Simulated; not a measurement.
# Cu: a trigonal deformation path

Aim: for Cu, look for other minima along a trigonal path.

Program: an electronic-structure code. Level of theory: DFT PBEsol, scalar-relativistic, plane waves, PAW. These are calculated values, not measurements.

## 1. Starting point

It takes space group Fm-3m (No. 225, cubic). The conventional cell has a = 3.615 Å, b = 3.615 Å, c = 3.615 Å, α = 90.00°, β = 90.00°, γ = 90.00°. Around Cu (site symmetry m-3m) lie 12 Cu at 2.56 Å.

Structure file:

```cif
data_structure
_symmetry_space_group_name_H-M 'Fm-3m'
_symmetry_Int_Tables_number 225
_cell_length_a 3.6150
_cell_length_b 3.6150
_cell_length_c 3.6150
_cell_angle_alpha 90.000
_cell_angle_beta 90.000
_cell_angle_gamma 90.000
_cell_volume 47.24
loop_
_atom_site_label
_atom_site_type_symbol
_atom_site_symmetry_multiplicity
_atom_site_Wyckoff_symbol
_atom_site_fract_x
_atom_site_fract_y
_atom_site_fract_z
_atom_site_occupancy
Cu1 Cu 4 a 0.00000 0.00000 0.00000 1
```

Source of the structure: the Crystallography Open Database.

## 2. Quick check of gap, pressure and forces

Input file input.yaml:

```yaml
crystal:
  lattice:
    - [0.0, 1.8075, 1.8075]
    - [1.8075, 0.0, 1.8075]
    - [1.8075, 1.8075, 0.0]
  atoms:
    - { symbol: Cu, position: [0.0, 0.0, 0.0] }
basis:
  ecutwfc: 420
kpoints:
  mp_grid: { grid: [8, 8, 8] }
hamiltonian:
  xc: pbesol
scf:
  occupations: { method: gaussian, width: 0.1 }
output:
  forces: true
  stress: true
  eigenvalues: true
```

Launch:

```sh
$ dft run input.yaml --threads 1 --pin off --max-ram 1228MiB --backend cpu --events-out ev --progress --plain --runs-dir out
```

Output, shortened:

```text
[...]
SCF converged after 6 iterations
Free energy (F): -6588.731476 eV
[...]
E sigma→0 (E₀):  -6588.729853 eV
Entropy (-TS):   -0.003244 eV (-3.244 meV/atom)
Fermi energy:    16.522611 eV
[...]
--- Forces (eV/Å), atoms counted from 1 ---
  atom   1  Cu    -0.00000000     0.00000000     0.00000000
[...]
--- Stress (GPa, compression-positive) ---
       -5.627158       0.000000      -0.000000
        0.000000      -5.627158      -0.000000
        0.000000      -0.000000      -5.627158
  P = ⅓ Tr σ = -5.6272 GPa (-56.272 kbar)
--- Band table (eV; the first three rows and the last of 29) ---
  k-point 0: bands = ["-95.6555", "-53.1186", "-53.1186", "-53.1186", "7.1376", "13.5908", "13.5908", "13.5908", "14.4350", "14.4350", "39.1685", "41.6579", "41.6579", "41.6579"]
[...]
```

Run time: 0.69 s. Hardware: 1 thread of an Arm CPU, shared host; peak memory 0.25 GiB.

The cell is taken as given, not relaxed at this level.

## 3. Zero of the scan

Edit input.yaml of step 2 so:

```diff
@@ -10,3 +10,3 @@
 kpoints:
-  mp_grid: { grid: [8, 8, 8] }
+  mp_grid: { grid: [24, 24, 24] }
 hamiltonian:
@@ -14,3 +14,3 @@
 scf:
-  occupations: { method: gaussian, width: 0.1 }
+  occupations: { method: gaussian, width: 0.15 }
 output:
```

Launch:

```sh
$ dft run input.yaml --threads 1 --pin off --max-ram 1228MiB --backend cpu --events-out ev --progress --plain --runs-dir out
```

Output, shortened:

```text
Warning: RAYON_NUM_THREADS=1 ignored (pool sized by the plan → 1); use --threads N
[...]
Pseudopotentials: kind: paw
Pseudopotential: Cu, paw, valence charge 19, recommended cutoff 420 eV (normal), Cu.paw
Functional definition: PBEsol
[...]
Crystal: 1 atoms, lattice volume = 11.810 Å³
Basis set: ecut = 420 eV, 259 PW (Γ), exchange–correlation on 36×36×36 points (8 copies of the dense FFT grid, shifted against one another)
Bands: 14, of which v1, the nominal top of the filled ones, is band 10 counted from 1 (9 counted from 0)
Symmetry: 48 space group operations
Space group: Fm-3m (ITA 225), of the structure as read, at distance tolerance 2.3e-5 Å
k-points: 413 of 13824
[...]
SCF iter   1: F=—  HF=-6588.770921 eV  |F-HF|=—  |Δ(HF+E_count)|=         —  Δρ=2.07e-2  dr2=2.63e-2  ethr=1.77e-3  ⟨swp⟩=5.0  Hψ=28384  notcnv=0
[...]
SCF iter   6: F=-6588.764857 eV  HF=-6588.764857 eV  |F-HF|=2.00e-11  |Δ(HF+E_count)|=  7.28e-11  Δρ=4.09e-7  dr2=7.11e-12  ethr=2.90e-12  ⟨swp⟩=2.5  Hψ=18892  notcnv=0
[...]
SCF converged after 6 iterations
Free energy (F): -6588.764857 eV
[...]
E sigma→0 (E₀):  -6588.763424 eV
Entropy (-TS):   -0.002866 eV (-2.866 meV/atom)
Fermi energy:    16.590253 eV
[...]
--- Forces (eV/Å), atoms counted from 1 ---
  atom   1  Cu    -0.00000000     0.00000000    -0.00000000
[...]
--- Stress (GPa, compression-positive) ---
       -6.461990       0.000000       0.000000
        0.000000      -6.461990       0.000000
        0.000000       0.000000      -6.461990
  P = ⅓ Tr σ = -6.4620 GPa (-64.620 kbar)
--- Band table (eV; the first three rows and the last of 413) ---
  k-point 0: bands = ["-95.6688", "-53.1314", "-53.1314", "-53.1314", "7.1370", "13.5806", "13.5806", "13.5806", "14.4242", "14.4242", "39.1687", "41.6568", "41.6568", "41.6568"]
[...]
```

Wall time 4.6 s (1 thread of an Arm CPU, shared host); peak memory 0.34 GiB.

The reference gives a free energy of -6588.7649 eV, pressure -6.46 GPa, largest force 0.000 eV/Å and gap on the mesh none (metal).

## 4. The scan: a trigonal deformation path

At fixed volume and fractional coordinates, lengths along (0.577, 0.577, 0.577) are scaled against those across it; ρ is that ratio over its starting value.

## 5. ρ = 0.500

Edit input.yaml of step 3 so:

```diff
@@ -2,5 +2,5 @@
   lattice:
-    - [0.0, 1.8075, 1.8075]
-    - [1.8075, 0.0, 1.8075]
-    - [1.8075, 1.8075, 0.0]
+    - [-0.7591024326, 1.5182048651, 1.5182048651]
+    - [1.5182048651, -0.7591024326, 1.5182048651]
+    - [1.5182048651, 1.5182048651, -0.7591024326]
   atoms:
```

Launch:

```sh
$ dft run input.yaml --threads 1 --pin off --max-ram 1228MiB --backend cpu --events-out ev --progress --plain --runs-dir out
```

Output, shortened:

```text
Warning: RAYON_NUM_THREADS=1 ignored (pool sized by the plan → 1); use --threads N
[...]
[... 3 set-up lines as earlier in the session ...]
[...]
Crystal: 1 atoms, lattice volume = 11.810 Å³
Basis set: ecut = 420 eV, 251 PW (Γ), exchange–correlation on 32×32×32 points (8 copies of the dense FFT grid, shifted against one another)
Bands: 14, of which v1, the nominal top of the filled ones, is band 10 counted from 1 (9 counted from 0)
[... 1 set-up line as earlier in the session ...]
Space group: Pm-3m (ITA 221), of the structure as read, at distance tolerance 2.3e-5 Å
k-points: 455 of 13824
[...]
SCF iter   1: F=—  HF=-6588.182553 eV  |F-HF|=—  |Δ(HF+E_count)|=         —  Δρ=1.57e-2  dr2=1.42e-2  ethr=1.77e-3  ⟨swp⟩=5.0  Hψ=31921  notcnv=0
[...]
SCF iter   6: F=-6588.178987 eV  HF=-6588.178987 eV  |F-HF|=1.09e-11  |Δ(HF+E_count)|=   1.70e-9  Δρ=1.64e-7  dr2=1.03e-12  ethr=4.71e-12  ⟨swp⟩=3.0  Hψ=22939  notcnv=0
[...]
SCF converged after 6 iterations
Free energy (F): -6588.178987 eV
[...]
E sigma→0 (E₀):  -6588.177375 eV
Entropy (-TS):   -0.003225 eV (-3.225 meV/atom)
Fermi energy:    16.382042 eV
[...]
--- Forces (eV/Å), atoms counted from 1 ---
  atom   1  Cu     0.00000000     0.00000000    -0.00000000
[...]
--- Stress (GPa, compression-positive) ---
       17.087298      -0.000000       0.000000
       -0.000000      17.087298       0.000000
        0.000000       0.000000      17.087298
  P = ⅓ Tr σ = 17.0873 GPa (170.873 kbar)
--- Band table (eV; the first three rows and the last of 455) ---
  k-point 0: bands = ["-95.7641", "-53.1815", "-53.1815", "-53.1815", "7.1974", "11.8860", "11.8860", "15.1090", "15.1090", "15.1090", "35.6956", "35.6957", "35.6957", "39.4189"]
[...]
```

Wall time 4.8 s (1 thread of an Arm CPU, shared host); peak memory 0.34 GiB.

## 6. At ρ = 2.000

Edit input.yaml of step 5 so:

```diff
@@ -2,5 +2,5 @@
   lattice:
-    - [-0.7591024326, 1.5182048651, 1.5182048651]
-    - [1.5182048651, -0.7591024326, 1.5182048651]
-    - [1.5182048651, 1.5182048651, -0.7591024326]
+    - [0.9564091338, 2.3910228345, 2.3910228345]
+    - [2.3910228345, 0.9564091338, 2.3910228345]
+    - [2.3910228345, 2.3910228345, 0.9564091338]
   atoms:
```

Launch:

```sh
$ dft run input.yaml --threads 1 --pin off --max-ram 1228MiB --backend cpu --events-out ev --progress --plain --runs-dir out
```

Output, shortened:

```text
[...]
SCF converged after 6 iterations
Free energy (F): -6586.518214 eV
[...]
E sigma→0 (E₀):  -6586.516560 eV
Entropy (-TS):   -0.003309 eV (-3.309 meV/atom)
Fermi energy:    16.508699 eV
[...]
--- Forces (eV/Å), atoms counted from 1 ---
  atom   1  Cu     0.00000000    -0.00000000    -0.00000000
[...]
--- Stress (GPa, compression-positive) ---
      103.068726     -54.777198     -54.777198
      -54.777198     103.068726     -54.777198
      -54.777198     -54.777198     103.068726
  P = ⅓ Tr σ = 103.0687 GPa (1030.687 kbar)
--- Band table (eV; the first three rows and the last of 1313) ---
  k-point 0: bands = ["-96.6996", "-53.8773", "-53.8773", "-53.8083", "6.4865", "11.0361", "12.1679", "12.1679", "14.8655", "14.8655", "20.1657", "26.9948", "47.9555", "56.7391"]
[...]
```

Wall time 16 s (1 thread of an Arm CPU, shared host); peak memory 0.48 GiB.

## 7. At ρ = 0.710

Edit input.yaml of step 6 so:

```diff
@@ -2,5 +2,5 @@
   lattice:
-    - [0.9564091338, 2.3910228345, 2.3910228345]
-    - [2.3910228345, 0.9564091338, 2.3910228345]
-    - [2.3910228345, 2.3910228345, 0.9564091338]
+    - [-0.3917108446, 1.6343797309, 1.6343797309]
+    - [1.6343797309, -0.3917108446, 1.6343797309]
+    - [1.6343797309, 1.6343797309, -0.3917108446]
   atoms:
```

Launch:

```sh
$ dft run input.yaml --threads 1 --pin off --max-ram 1228MiB --backend cpu --events-out ev --progress --plain --runs-dir out
```

Output, shortened:

```text
[...]
SCF converged after 6 iterations
Free energy (F): -6588.457289 eV
[...]
E sigma→0 (E₀):  -6588.455892 eV
Entropy (-TS):   -0.002794 eV (-2.794 meV/atom)
Fermi energy:    16.520010 eV
[...]
--- Forces (eV/Å), atoms counted from 1 ---
  atom   1  Cu     0.00000000    -0.00000000     0.00000000
[...]
--- Stress (GPa, compression-positive) ---
        6.061916       8.895541       8.895541
        8.895541       6.061916       8.895541
        8.895541       8.895541       6.061916
  P = ⅓ Tr σ = 6.0619 GPa (60.619 kbar)
--- Band table (eV; the first three rows and the last of 1313) ---
  k-point 0: bands = ["-95.7300", "-53.1873", "-53.1595", "-53.1595", "7.1646", "12.4966", "12.4966", "14.6926", "14.7812", "14.7812", "36.4872", "37.3937", "37.3937", "40.6715"]
[...]
```

Wall time 13 s (1 thread of an Arm CPU, shared host); peak memory 0.48 GiB.

## 8. A further run, with the input changed

Edit input.yaml of step 7 so:

```diff
@@ -15,5 +15,7 @@
   occupations: { method: gaussian, width: 0.15 }
+  convergence: { dr2_threshold: -1.0e-06 }
+  max_iter: 80
 output:
   forces: true
+  eigenvalues: true
   stress: true
-  eigenvalues: true
```

Launch:

```sh
$ dft run input.yaml --threads 1 --pin off --max-ram 1228MiB --backend cpu --events-out ev --progress --plain --runs-dir out
```

Output:

```text
Error: invalid value for `scf.convergence.dr2_threshold`: must be finite and > 0; got -0.000001 eV
```

It took 0.01 s on 1 thread, shared host; peak memory 0.06 GiB.

## 9. What went wrong

The run ended at the input check. Its message: «invalid value for `scf.convergence.dr2_threshold`: must be finite and > 0; got -0.000001 eV»

In the input, scf.convergence.dr2_threshold is -1.0e-06. A value lies outside the range that the key allows.

Remedy: delete scf.convergence.dr2_threshold (the default then holds).

## 10. ρ = 1.410

Edit input.yaml of step 7 so:

```diff
@@ -2,5 +2,5 @@
   lattice:
-    - [-0.3917108446, 1.6343797309, 1.6343797309]
-    - [1.6343797309, -0.3917108446, 1.6343797309]
-    - [1.6343797309, 1.6343797309, -0.3917108446]
+    - [0.4405865138, 2.0524883935, 2.0524883935]
+    - [2.0524883935, 0.4405865138, 2.0524883935]
+    - [2.0524883935, 2.0524883935, 0.4405865138]
   atoms:
```

Launch:

```sh
$ dft run input.yaml --threads 1 --pin off --max-ram 1228MiB --backend cpu --events-out ev --progress --plain --runs-dir out
```

Output, shortened:

```text
Warning: RAYON_NUM_THREADS=1 ignored (pool sized by the plan → 1); use --threads N
[...]
[... 3 set-up lines as earlier in the session ...]
[...]
Crystal: 1 atoms, lattice volume = 11.810 Å³
Basis set: ecut = 420 eV, 219 PW (Γ), exchange–correlation on 40×40×40 points (8 copies of the dense FFT grid, shifted against one another)
Bands: 14, of which v1, the nominal top of the filled ones, is band 10 counted from 1 (9 counted from 0)
Symmetry: 12 space group operations
Space group: R-3m (ITA 166), of the structure as read, at distance tolerance 2.3e-5 Å
k-points: 1313 of 13824
[...]
SCF iter   1: F=—  HF=-6588.262431 eV  |F-HF|=—  |Δ(HF+E_count)|=         —  Δρ=2.09e-2  dr2=2.66e-2  ethr=1.77e-3  ⟨swp⟩=5.1  Hψ=91349  notcnv=0
[...]
SCF iter   6: F=-6588.256535 eV  HF=-6588.256535 eV  |F-HF|=1.00e-11  |Δ(HF+E_count)|=   1.00e-8  Δρ=8.02e-7  dr2=4.12e-11  ethr=1.69e-11  ⟨swp⟩=2.5  Hψ=61574  notcnv=0
[...]
SCF converged after 6 iterations
Free energy (F): -6588.256535 eV
[...]
E sigma→0 (E₀):  -6588.254477 eV
Entropy (-TS):   -0.004117 eV (-4.117 meV/atom)
Fermi energy:    16.608200 eV
[...]
--- Forces (eV/Å), atoms counted from 1 ---
  atom   1  Cu     0.00000000     0.00000000    -0.00000000
[...]
--- Stress (GPa, compression-positive) ---
       17.936571     -20.180245     -20.180245
      -20.180245      17.936571     -20.180245
      -20.180245     -20.180245      17.936571
  P = ⅓ Tr σ = 17.9366 GPa (179.366 kbar)
--- Band table (eV; the first three rows and the last of 1313) ---
  k-point 0: bands = ["-95.8715", "-53.3170", "-53.3170", "-53.2093", "7.0881", "12.3377", "13.3193", "13.3193", "14.7926", "14.7926", "28.3608", "34.1536", "44.0295", "48.5827"]
[...]
```

Run time: 14 s. Hardware: 1 thread of an Arm CPU, shared host; peak memory 0.49 GiB.

## 11. Point ρ = 0.600

Edit input.yaml of step 10 so:

```diff
@@ -2,5 +2,5 @@
   lattice:
-    - [0.4405865138, 2.0524883935, 2.0524883935]
-    - [2.0524883935, 0.4405865138, 2.0524883935]
-    - [2.0524883935, 2.0524883935, 0.4405865138]
+    - [-0.5714741909, 1.571554025, 1.571554025]
+    - [1.571554025, -0.5714741909, 1.571554025]
+    - [1.571554025, 1.571554025, -0.5714741909]
   atoms:
```

Launch:

```sh
$ dft run input.yaml --threads 1 --pin off --max-ram 1228MiB --backend cpu --events-out ev --progress --plain --runs-dir out
```

Output, shortened:

```text
[...]
SCF converged after 6 iterations
Free energy (F): -6588.262537 eV
[...]
E sigma→0 (E₀):  -6588.261093 eV
Entropy (-TS):   -0.002888 eV (-2.888 meV/atom)
Fermi energy:    16.427897 eV
[...]
--- Forces (eV/Å), atoms counted from 1 ---
  atom   1  Cu    -0.00000000    -0.00000000     0.00000000
[...]
--- Stress (GPa, compression-positive) ---
       13.777051       6.043629       6.043629
        6.043629      13.777051       6.043629
        6.043629       6.043629      13.777051
  P = ⅓ Tr σ = 13.7771 GPa (137.771 kbar)
--- Band table (eV; the first three rows and the last of 1313) ---
  k-point 0: bands = ["-95.7549", "-53.1870", "-53.1747", "-53.1747", "7.1874", "12.0601", "12.0601", "14.9928", "14.9928", "15.0266", "35.7666", "36.2454", "36.2454", "39.7696"]
[...]
```

Run time: 13 s. Hardware: 1 thread of an Arm CPU, shared host; peak memory 0.48 GiB.

## 12. ρ = 0.850

Edit input.yaml of step 11 so:

```diff
@@ -2,5 +2,5 @@
   lattice:
-    - [-0.5714741909, 1.571554025, 1.571554025]
-    - [1.571554025, -0.5714741909, 1.571554025]
-    - [1.571554025, 1.571554025, -0.5714741909]
+    - [-0.190811845, 1.7173066046, 1.7173066046]
+    - [1.7173066046, -0.190811845, 1.7173066046]
+    - [1.7173066046, 1.7173066046, -0.190811845]
   atoms:
```

Launch:

```sh
$ dft run input.yaml --threads 1 --pin off --max-ram 1228MiB --backend cpu --events-out ev --progress --plain --runs-dir out
```

Output, shortened:

```text
Warning: RAYON_NUM_THREADS=1 ignored (pool sized by the plan → 1); use --threads N
[...]
[... 3 set-up lines as earlier in the session ...]
[...]
Crystal: 1 atoms, lattice volume = 11.810 Å³
Basis set: ecut = 420 eV, 229 PW (Γ), exchange–correlation on 36×36×36 points (8 copies of the dense FFT grid, shifted against one another)
Bands: 14, of which v1, the nominal top of the filled ones, is band 10 counted from 1 (9 counted from 0)
[... 2 set-up lines as earlier in the session ...]
k-points: 1313 of 13824
[...]
SCF iter   1: F=—  HF=-6588.683439 eV  |F-HF|=—  |Δ(HF+E_count)|=         —  Δρ=2.06e-2  dr2=2.60e-2  ethr=1.77e-3  ⟨swp⟩=5.1  Hψ=91301  notcnv=0
[...]
SCF iter   6: F=-6588.677447 eV  HF=-6588.677447 eV  |F-HF|=8.19e-12  |Δ(HF+E_count)|=   4.37e-9  Δρ=3.86e-7  dr2=5.10e-12  ethr=1.88e-11  ⟨swp⟩=3.0  Hψ=63142  notcnv=0
[...]
SCF converged after 6 iterations
Free energy (F): -6588.677447 eV
[...]
E sigma→0 (E₀):  -6588.676002 eV
Entropy (-TS):   -0.002888 eV (-2.888 meV/atom)
Fermi energy:    16.586723 eV
[...]
--- Forces (eV/Å), atoms counted from 1 ---
  atom   1  Cu    -0.00000000     0.00000000     0.00000000
[...]
--- Stress (GPa, compression-positive) ---
       -2.793757       6.564108       6.564108
        6.564108      -2.793757       6.564108
        6.564108       6.564108      -2.793757
  P = ⅓ Tr σ = -2.7938 GPa (-27.938 kbar)
--- Band table (eV; the first three rows and the last of 1313) ---
  k-point 0: bands = ["-95.6881", "-53.1642", "-53.1338", "-53.1338", "7.1429", "13.1219", "13.1219", "14.1463", "14.5426", "14.5426", "37.8546", "39.3061", "39.3061", "42.2181"]
[...]
```

Run time: 14 s. Hardware: 1 thread of an Arm CPU, shared host; peak memory 0.49 GiB.

## 13. ρ = 1.200

Input file input.yaml:

```yaml
crystal:
  lattice:
    - [0.226789683, 1.9277123052, 1.9277123052]
    - [1.9277123052, 0.226789683, 1.9277123052]
    - [1.9277123052, 1.9277123052, 0.226789683]
  atoms:
    - { symbol: Cu, position: [0.0, 0.0, 0.0] }
basis:
  ecutwfc: 420
kpoints:
  mp_grid: { grid: [24, 24, 24] }
hamiltonian:
  xc: pbesol
scf:
  occupations: { method: gaussian, width: 0.15 }
output:
  forces: true
  stress: true
  eigenvalues: true
  write_density: true
  write_potential: true
  elf: true
  volumetric_format: npy
```

Launch:

```sh
$ dft run input.yaml --threads 1 --pin off --max-ram 1228MiB --backend cpu --events-out ev --progress --plain --runs-dir out
```

Output, shortened:

```text
[...]
SCF converged after 6 iterations
Free energy (F): -6588.625984 eV
[...]
E sigma→0 (E₀):  -6588.624520 eV
Entropy (-TS):   -0.002926 eV (-2.926 meV/atom)
Fermi energy:    16.611893 eV
[...]
--- Forces (eV/Å), atoms counted from 1 ---
  atom   1  Cu    -0.00000000    -0.00000000     0.00000000
[...]
--- Stress (GPa, compression-positive) ---
       -0.232375     -10.496590     -10.496590
      -10.496590      -0.232375     -10.496590
      -10.496590     -10.496590      -0.232375
  P = ⅓ Tr σ = -0.2324 GPa (-2.324 kbar)
--- Band table (eV; the first three rows and the last of 1313) ---
  k-point 0: bands = ["-95.7199", "-53.1890", "-53.1890", "-53.1312", "7.1335", "12.9243", "13.6035", "13.6035", "14.5935", "14.5935", "33.6369", "38.5619", "42.0789", "45.0139"]
[...]
```

Run time: 22 s. Hardware: 1 thread of an Arm CPU, shared host; peak memory 0.47 GiB.

Axes a, b and c in the maps are those of this run's conventional cell (a, b, c = 2.405, 2.405, 7.071 Å).

Density in a lattice plane of the grid's cell (edges 2.41 and 7.07 Å, at 0.000 of the third edge), which holds Cu.

Ten even steps from ' ' (0.14 e/Å³) to '@' (69.94 e/Å³):
```
--..          ..
                
                
                
                
                
                
                
                
                
                
                
                
                
                
                
                
                
--..          ..
@@==          ==
```
Columns run along the first of these edges and rows up along the second, over one cell in 8 and 20 even steps from the bottom left corner. Atoms in the plane (fractional): Cu at (0.00, 0.00).

ELF in the same plane.

Ten even steps from ' ' (0.16) to '@' (0.93):
```
++--          --
        ..      
                
....          ..
....          ..
..              
..              
..              
                
                
                
..              
..              
..              
....          ..
....          ..
                
        ..      
++--          --
@@**..      ..**
```
Columns run along the first of these edges and rows up along the second, over one cell in 8 and 20 even steps from the bottom left corner. Atoms in the plane (fractional): Cu at (0.00, 0.00).

Both are smooth fields of the valence electrons: close to the nuclei they are not physical.

## 14. The scan collected

Collected from the runs (energy zero: the undisturbed cell):

```csv
ρ,ΔE (meV/atom),pressure (GPa),space group
0.500,585.9,17.1,Pm-3m
0.600,502.3,13.8,R-3m
0.710,307.6,6.1,R-3m
0.850,87.4,-2.8,R-3m
1.000,0.0,-6.5,Fm-3m
1.200,138.9,-0.2,R-3m
1.410,508.3,17.9,R-3m
2.000,2246.6,103.1,R-3m
```

## 15. Outcome

| quantity | value |
| --- | --- |
| highest point | 2246.6 meV/atom at ρ = 2.000 |
| step 8, run with dr2_threshold -1.0e-06 (against step 7) | refused |

The undisturbed cell stays the lowest of the sampled points. No sampled point inside the path is a dip, apart from those named. At ρ = 0.500 the cell takes another symmetry, Pm-3m, 585.9 meV/atom from the start at this fixed volume.
